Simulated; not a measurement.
## BaTiO3 with sulfur replacing O — gradients around a point defect

Defect: sulfur replacing O, neutral cell, 20 atoms; a supercell of BaTiO3 (cubic perovskite type, Pm-3m) built from a measured structure from the Crystallography Open Database (COD), with the ions relaxed around the defect (PBE).

Space group I4/mmm (No. 139); a = 8.0120, c = 8.0120 Å.

| site | Wyckoff | site symmetry | x | y | z |
| --- | --- | --- | --- | --- | --- |
| Ba | 8h | m.2m | 0.7467 | 0.2533 | 0.0000 |
| Ti5 | 4e | 4mm | 0.0000 | 0.0000 | 0.7286 |
| Ti6 | 4d | -4m2 | 0.5000 | 0.0000 | 0.7500 |
| S | 2a | 4/mmm | 0.0000 | 0.0000 | 0.0000 |
| O10 | 4c | mmm. | 0.5000 | 0.0000 | 0.0000 |
| O12 | 2b | 4/mmm | 0.0000 | 0.0000 | 0.5000 |
| O13 | 16n | .m. | 0.0000 | 0.2510 | 0.7387 |

One atom of each set is listed; the run and its k-mesh use a cell of 20 atoms with edges of 6.94, 6.94, 6.94 Å.

Level of theory: DFT, PBE, plane waves and PAW, scalar-relativistic, 420 eV cutoff, Γ-centred 3×3×3 k-points, Fermi–Dirac smearing 0.01 eV.

Conventions: |V_zz| ≥ |V_yy| ≥ |V_xx|, η = (V_xx − V_yy)/V_zz, C_Q = eQV_zz/h.

Moments used: Q(33S) = -69.40 mb; Q(47Ti) = 302.0 mb; Q(137Ba) = 236.0 mb; Q(17O) = -25.58 mb.

The last gradient column comes from a run on the pure host: its own cell of 5 atoms at the same lattice, PBE, 8×8×8 k-points, ions relaxed with PBE. Small differences can come from the two k-meshes.

Q: List the sites by distance from the defect with their parameters.

A: The run is not spin-polarised.

| site | atoms alike | distance (Å) | V_zz (10²¹ V/m²) | η | C_Q (MHz) | V_zz (η) in the pure host |
| --- | --- | --- | --- | --- | --- | --- |
| S | 1 | 0.00 | -0.56 | 0.00 | 0.946 | O 2.60 (0.00) |
| Ti5 | 2 | 2.17 | -5.52 | 0.00 | -40.3 | 0.00 |
| Ba | 4 | 2.87 | -0.55 | 0.20 | -3.12 | 0.00 |
| O13 | 8 | 2.90 | 2.72 | 0.02 | -1.68 | 2.60 (0.00) |
| O10 | 2 | 4.01 | 2.71 | 0.76 | -1.68 | 2.60 (0.00) |
| O12 | 1 | 4.01 | -0.20 | 0.00 | 0.123 | 2.60 (0.00) |
| Ti6 | 2 | 4.48 | -0.092 | 0.00 | -0.674 | 0.00 |

Against the pure host, among the host's own atoms, the gradient tensor moves most on Ti5 at 2.17 Å, by 5.52 along its most changed direction (V_zz from 0.00 to -5.52); on Ti6, the farthest listed (4.48 Å), it moves by 0.09. On O12 the defect's part outweighs the host's, and V_zz turns sign along the same axis.

The impurity has 2 Ti at 2.17 Å, angle 180°; also 4 Ba at 2.87 Å.

The defect repeats with the cell of 20 atoms, so it feels its images. O10, O12 and Ti6 lie about as near to a second image as to the first, so V_zz and η there (zeros too) aren't those beside a lone defect. The relaxation keeps the site symmetry 4/mmm of the start, so the impurity can't leave its site, and an angle of 180° at it is imposed, not found; a start off the site could end lower. This high-symmetry form of BaTiO3 is unstable when cold, to polar off-centring of Ti. The symmetry of the cell holds that distortion back, wholly or in part, and it would change the field gradients, the more the larger the distortion. Without spin–orbit coupling (the program notes it for Ba) the gradients can shift by some per cent, and by up to a factor of two as the program warns. The cell keeps the host's lattice, and with the defect in it the PBE pressure is 12 GPa.

The relaxation (6 steps) took 74 s of wall time (74 s of CPU time) and 0.77 GiB at its peak, on 1 thread of Intel Xeon Platinum 8488C (Sapphire Rapids) (x86_64; 4 cores open to the job, memory cap 3.0 GiB, no GPU), a shared host with a load of 0.7 a core.
